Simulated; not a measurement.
# SrNbO3 (Pm-3m): equation of state

How stiff is SrNbO3 in PBE, and what volume does it want? The cell is scaled to several volumes.

Everything below comes from runs of the program. Logs are shortened: lines on timing, memory, paths and dates and some standing lists are left out, and cuts for length are marked.

### 1 The crystal as given

The structure is cubic, space group Pm-3m (No. 221). The conventional cell has a = 4.070 Å, b = 4.070 Å, c = 4.070 Å, α = 90.00°, β = 90.00°, γ = 90.00°. Nb (site symmetry m-3m) is surrounded by 6 O at 2.03 Å. Sr (site symmetry m-3m) has 12 O at 2.88 Å as nearest neighbours. O (site symmetry 4/mmm) has 2 Nb at 2.03 Å as nearest neighbours.

The cell comes from a database or a generator and needn't be the stable form of this composition.

### 2 Equation of state, PBE

Potentials or basis: all-electron LAPW, scalar-relativistic.

No new run: the results of the series are fitted here.

Results:

```yaml
Equilibrium_volume: 13.39 Å³/atom
Bulk_modulus: 173 GPa
Pressure_derivative_of_the_bulk_modulus: 4.4
```

Energy against volume, from the lowest point:
```
volume (Å³/atom)  energy (meV/atom)
          12.672              22.90
          12.942               8.45
          13.211               1.06
          13.481               0.00
          13.750               4.62
          14.020              14.32
          14.290              28.58
```

The PBE equation of state behind this (5 atoms in its input) took 68 s of wall time on 4 threads of Arm Neoverse V2. The host was shared, and the program was a development build.
